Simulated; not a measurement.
Crystal: TaGa3.

```
Ta Ga
1.0
    -1.89500    1.89500    4.47000
     1.89500   -1.89500    4.47000
     1.89500    1.89500   -4.47000
Ta Ga
1 3
Direct
  0.00000 0.00000 0.00000
  0.25000 0.75000 0.50000
  0.75000 0.25000 0.50000
  0.50000 0.50000 0.00000
```

* Program: an electronic-structure code
* Task: relaxation of cell and atoms
* Functional: r2SCAN
* Potentials or basis: built-in PAW
* Cutoff: 500 eV (not typed: the program's choice for these potentials)
* k mesh: 10 × 10 × 10
* Occupations: fermi-dirac, width 0.05 eV
* Spin: no spin polarisation

At the start: volume 16.05 Å³/atom.

Problem. How do energy, volume and symmetry change on relaxing?

Solution. It ends after 6 steps and the volume is 15.56 Å³/atom (-3.1 %); space group I4/mmm (No. 139, to 0.05 Å).

Step by step:
```csv
step,energy change (eV),largest force (eV/Å),volume (Å³)
1,0.0000,0.0000,64.21
2,-0.0284,0.0000,60.75
3,-0.0508,0.0000,62.35
4,-0.0512,0.0000,62.22
5,-0.0512,0.0000,62.23
6,-0.0504,0.0000,62.23
```

Final structure:
```cif
data_structure
_symmetry_space_group_name_H-M 'P 1'
_symmetry_Int_Tables_number 1
_cell_length_a 5.0947
_cell_length_b 5.0947
_cell_length_c 5.0947
_cell_angle_alpha 136.333
_cell_angle_beta 136.333
_cell_angle_gamma 63.466
_cell_volume 62.23
loop_
_atom_site_label
_atom_site_type_symbol
_atom_site_fract_x
_atom_site_fract_y
_atom_site_fract_z
_atom_site_occupancy
Ta1 Ta 0.00000 0.00000 0.00000 1
Ga1 Ga 0.25000 0.75000 0.50000 1
Ga2 Ga 0.75000 0.25000 0.50000 1
Ga3 Ga 0.50000 0.50000 0.00000 1
```

Caveat: the plane-wave basis is chosen anew once the cell has moved, so the energies of steps on either side of that aren't comparable; the PAW data sets come from PBE, with cores solved anew for the run's functional, which leaves a small shift of forces and pressure.

Cost: the r2SCAN cell relaxation behind this (4 atoms in its input) needed 66 s (wall time) on 2 threads of Intel Xeon Platinum 8375C (Ice Lake), with a peak memory of 0.84 GiB. The command was `dft run input.yaml --threads 2 --pin off --max-ram 5632MiB --backend cpu --events-out ev --progress --plain --runs-dir out`. The host was shared with other jobs. The program was a development build.
